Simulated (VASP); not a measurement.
Wanted: the native input for a VASP 6.6.1 run.

| Property | Result |
| --- | --- |
| Task | relaxation of cell and atoms |
| Functional | vdW-DF2 |
| Potentials or basis | VASP PAW PBE potentials, release 64 (Ga_d, P) |
| Cutoff | 600 eV |
| k mesh | 8 × 8 × 4 |
| Occupations | fermi-dirac, width 0.05 eV |
| Spin | no spin polarisation |
| Further INCAR settings | ALGO = Normal; EDIFF = 1e-06; IBRION = 2; EDIFFG = -0.01; NSW = 40; ISIF = 3 |

The structure of GaP lies in POSCAR:

```
GaP
1.0
    3.8417188846      0.0000000000      0.0000000000
   -1.9208594423      3.3270261483      0.0000000000
    0.0000000000      0.0000000000      6.3329327300
Ga P
2 2
Direct
    0.3333333333      0.6666666667      0.0000544900
    0.6666666667      0.3333333333      0.5000544900
    0.3333333333      0.6666666667      0.3739455100
    0.6666666667      0.3333333333      0.8739455100
```

Measurements of this composition are mostly on another form, of space group No. 216.

These files were run (other wordings do the same):

INCAR

```
PREC = Accurate
ENCUT = 600
EDIFF = 1E-6
ISMEAR = -1
SIGMA = 0.05
LREAL = F
LASPH = T
NELM = 100
ALGO = Normal
ISIF = 3
LWAVE = F
LCHARG = F
GGA = ML
LUSE_VDW = T
AGGAC = 0.0
ZAB_VDW = -1.8867
IBRION = 2
NSW = 40
EDIFFG = -0.01
```

KPOINTS

```
Automatic mesh
0
Gamma
  8 8 4
```

Potentials or basis: VASP PAW PBE potentials, release 64 (Ga_d, P).

The run is started by

```sh
$ cat potpaw_PBE.64/Ga_d/POTCAR potpaw_PBE.64/P/POTCAR > POTCAR
$ mpirun -np 1 vasp_std > vasp.out
```

It gave:

```json
{
 "Relaxed volume": "22.28 Å³/atom",
 "Relaxed cell": "a = 3.965 Å, b = 3.965 Å, c = 6.548 Å, α = 90.00°, β = 90.00°, γ = 120.00°",
 "Space group after relaxing (to 0.05 Å)": "P6_3mc (No. 186)",
 "Energy gained by relaxing": "45.1 meV/atom",
 "Ionic steps": "8",
 "Pressure after relaxing": "0.0 GPa",
 "Band gap on the k mesh": "0.79 eV, direct"
}
```

Caveat: the PAW data sets were made with another functional, which shifts forces and pressure a little.

It took 6 min on 1 thread of AMD EPYC 9R45 (Zen 5), on a shared host, peak memory 0.52 GiB.
